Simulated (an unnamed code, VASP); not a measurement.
**GaSe: VASP beside the unnamed code**

```
Ga Se
1.0
     1.88709    1.08951    8.70470
    -1.88709    1.08951    8.70470
     0.00000   -2.17902    8.70470
Ga Se
2 2
Direct
  0.95319 0.95319 0.95319
  0.04646 0.04646 0.04646
  0.24233 0.24233 0.24233
  0.42403 0.42403 0.42403
```

Measurements of this composition are mostly on another form, of space group No. 187.

Alike in both runs: task single point; functional PBEsol; k mesh 9 × 9 × 9; occupations gaussian, width 0.02 eV; no spin polarisation.

|  | VASP | unnamed code |
| --- | --- | --- |
| version | VASP 6.6.1 | unnamed code |
| potentials or method | VASP PAW PBE potentials, release 64 (Ga_d, Se) | scalar-relativistic, plane waves, PAW |
| plane-wave cutoff (eV) | 520 | 420 |
| valence electrons in the cell | 38 | 58 |

```csv
,VASP,unnamed code,unnamed code less VASP
gap on the k mesh at the Fermi level (eV),1.29,1.30,+0.011
least direct gap on the mesh (eV),1.31,1.32,+0.009
pressure (GPa),-0.5,-0.6,-0.10
largest component of the traceless stress (GPa),0.41,0.44,+0.025
rms of the force components (eV/Å),0.040,0.027,-0.0129
```

Atom by atom the forces differ by 0.013 eV/Å (rms over components). The functional is the same, so the differences come from potentials, cutoffs and numerics. The two sets of potentials don't hold the same shells in valence.

Caveats: the PAW data sets were made with another functional, which shifts forces and pressure a little (VASP); an odd mesh through Γ misses points on the zone boundary, where band edges often lie. PBEsol gaps usually lie below the measured ones, often by a third to a half.
